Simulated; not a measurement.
A generator proposed this cell of Ti₂Ga₃.

```cif
data_structure
_symmetry_space_group_name_H-M 'P-4m2'
_symmetry_Int_Tables_number 115
_cell_length_a 4.2158
_cell_length_b 4.2158
_cell_length_c 5.6014
_cell_angle_alpha 90.000
_cell_angle_beta 90.000
_cell_angle_gamma 90.000
_cell_volume 99.56
loop_
_atom_site_label
_atom_site_type_symbol
_atom_site_symmetry_multiplicity
_atom_site_Wyckoff_symbol
_atom_site_fract_x
_atom_site_fract_y
_atom_site_fract_z
_atom_site_occupancy
Ti1 Ti 1 a 0.00000 0.00000 0.00000 1
Ti2 Ti 1 b 0.50000 0.50000 0.00000 1
Ga1 Ga 2 g 0.00000 0.50000 0.83062 1
Ga2 Ga 1 c 0.50000 0.50000 0.50000 1
```

Computed with DFT PBE, scalar-relativistic, plane waves, PAW. Settings: cutoff 420 eV, Γ-centred mesh 4×4×4 on the computed 5-atom cell, Gaussian smearing of 0.10 eV; no spin polarisation.

Formation energies are uncorrected and refer to the elements' standard structures at the same level.

**Question.** Estimate its pressure, forces and energy as it stands.

**Answer.** The pressure is 21.9 GPa (the mean over three directions, positive in compression), the largest force is 4.51 eV/Å, and the energy is +0.81 eV/atom against the elements. The shortest distance is 2.31 Å.

**Question.** How much does it gain on relaxing, and where does it end?

**Answer.** Relaxing gains about 0.58 eV/atom (the start's value is from the coarse mesh, so the gain is rough) in 15 ionic steps and ends at +0.22 eV/atom on the finer mesh. The symmetry stays P-4m2 (No. 115). The volume per atom grows by 6.3 %, from 19.9 to 21.2 Å³. The shortest distance goes from 2.31 Å (Ti–Ga) to 2.54 Å (Ga–Ga). Conventional cell: a = 4.354 Å, c = 5.584 Å. Around Ti on its first site lie 4 Ga at 2.64 Å and 4 Ti at 3.08 Å; Ti on its second site has 6 Ga at 2.64–2.79 Å and 4 Ti at 3.08 Å; around Ga on a site of symmetry 2mm lie 2 Ga at 2.54 Å and 4 Ti at 2.64 Å; 1 more site not described.

The last run used collinear spin, a 10×10×8 mesh (in the run's order of axes) for its 5-atom cell and Gaussian smearing of 0.10 eV. The magnetic state reached may not be the lowest. The relaxation can't lower the symmetry of the start. A structure relaxed within its symmetry needn't be a true minimum. Another cell of Ti2Ga3 relaxed alike but without spin, in P4/m (a cell as deposited in COD), lies 0.68 eV/atom lower, so this cell isn't the stable form at this level.

Wall-clock times, where recorded: PBE single point (2 runs, 5 atoms), 3.4 to 14 s each; PBE cell relaxation (4 runs, 5 to 10 atoms), 29 s to 5.2 min each. They ran on one thread of Intel Xeon 6975P-C (Granite Rapids). Launch command: `dft run input.yaml --threads 1 --pin off --max-ram 2560MiB --backend cpu --events-out ev --progress --plain --runs-dir out`. Each time covers all that its run computed. The hosts were shared, so the times are rough. The program was a development build.
